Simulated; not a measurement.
WN₂ (started from an entry of an open crystallographic database), relaxed with r2SCAN+rVV10. It is trigonal, R-3m (No. 166); a = 3.004 Å, c = 14.216 Å in the conventional setting, 12.35 Å³ an atom. Around W lie 6 N at 2.02 Å and 6 W at 3.00 Å; around N lie 3 W at 2.02 Å.

The axes x, y and z are those of this cell:
```xyz
3
Lattice="1.5021 0.8673 4.7387 -1.5021 0.8673 4.7387 0.0000 -1.7345 4.7387" Properties=species:S:1:pos:R:3 pbc="T T T"
W     0.0000    0.0000    0.0000
N     0.0000    0.0000    3.7117
N     0.0000    0.0000   10.5044
```

Unstrained: The HSE06 gap is indirect, 0.659 eV (Γ–S₀ (0.33 of the way from Γ) to Γ), below the direct gap of 1.030 eV at Γ. Meshes: HSE06 6×6×6. Strains are changes of length per length. After each strain the atoms were relaxed again with r2SCAN+rVV10 within the symmetry that the strain leaves, so tilts or polar shifts that break it weren't tested; points keep the names that they have in the unstrained zone. No spin polarisation and no zero-point or thermal motion.

(1) For epitaxial +4.46 % in the xy plane, how far does the free direction move, and what happens to the gap?

(2) Apply biaxial +1.88 % in x and y, z held. How far does the gap move, against the unstrained cell?

## Answers

(1) The normal strain at zero normal stress is -4.00 %, 0.90 of the in-plane strain with the sign turned. HSE06: the gap goes from 0.659 to 0.404 eV (-0.255 eV); the edges go from Γ–S₀ (0.33) → Γ to Γ–S₀ (0.34) → Γ.

(2) HSE06: the gap goes from 0.659 to 0.569 eV (-0.090 eV); the edges go from Γ–S₀ (0.33) → Γ to Γ–S₀ (0.35) → Γ.

No spin-orbit coupling is included; it can move band edges with weight on the heavy atoms by tenths of an eV.

Where an edge lies off the special points, it is a point of the mesh or the k point where a search put PBE's edge or least direct gap, reused for the other functionals, whose own edges may lie a little apart.

Timing: 6 timed runs behind this (inputs of 3 atoms) needed 2.5 to 83 s of wall time each (median 49 s), on 2 to 4 threads of Arm Neoverse N1 or Intel Xeon Platinum 8488C (Sapphire Rapids). Of these: PBE band structure, 2.5 s on 2 threads; r2SCAN+rVV10 relaxation, 27 s on 2 threads; HSE06 single point (3 runs), 66 to 83 s each on 2 to 4 threads. The times give a sense of scale, and aren't a controlled comparison. The hosts were shared, so the times are rough. The program was a development build.
